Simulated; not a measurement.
**How fast does Hf move in Ta?**

Theory: DFT PBE, scalar-relativistic, plane waves, PAW. Run with 420 eV cutoff, 4×4×4 k-mesh, shifted by half a step, Gaussian smearing of 0.10 eV, no spin polarisation.

Host crystal, relaxed:

```
Ta
1.0
    -1.65953    1.65953    1.65953
     1.65953   -1.65953    1.65953
     1.65953    1.65953   -1.65953
Ta
1
Direct
  0.00000 0.00000 0.00000
```

In a supercell of 16 host sites, Hf trades places with a neighbouring Ta vacancy, moving 2.31 Å. Climbing-image nudged elastic band at fixed cell; the order of the saddle wasn't checked, and the small cell leaves errors of about a tenth of an eV.

Spin-orbit coupling is left out, which matters for the bands and energies of heavy elements.

```csv
image,path (Å),E − E(0) (eV)
0,0.00,0.000
1,0.38,0.116
2,0.75,0.406
3,1.13,0.630
4,1.50,0.406
5,1.88,0.116
6,2.25,0.000
```

Question: What are the barriers forward and back, and what attempt frequency does the shape suggest?

Answer: Forward 0.63 eV, back 0.63 eV, the ends being level. For a sinusoidal profile E_b sin²(πx/l), with the Hf atom alone moving, ν = (1/l)√(E_b/2m) = 1.8×10¹² s⁻¹, within an order of magnitude of the customary 10¹³ s⁻¹; a true prefactor needs the vibrations at the minimum and at the saddle.

Question: With ν = 10¹³ s⁻¹, how often does the exchange happen at 300, 600 and 1000 K once atom and vacancy are neighbours, taking the host as solid throughout? Does that give the diffusivity?

Answer: k = ν exp(−E_b/k_BT):
```tsv
T (K)	k (1/s)	wait (s)
300	262	3.8×10⁻³
600	5.1×10⁷	2.0×10⁻⁸
1000	6.7×10⁹	1.5×10⁻¹⁰
```

No. The atom can jump only when a vacancy is beside it, so where vacancies are thermal the activation energy of diffusion adds the vacancy's formation energy less any binding to Hf; where doping, quenching or off-stoichiometry fixes their number, it doesn't. And repeated exchanges only swap the two back and forth: Hf gets on when the vacancy moves round it by other jumps, which the correlation factor counts. An error of 0.1 eV in the barrier changes k by a factor of 48 at 300 K and 3.2 at 1000 K.

Cost: 1 run of about 28 core-minutes, on Intel Xeon Platinum 8559C (Emerald Rapids) (shared hosts).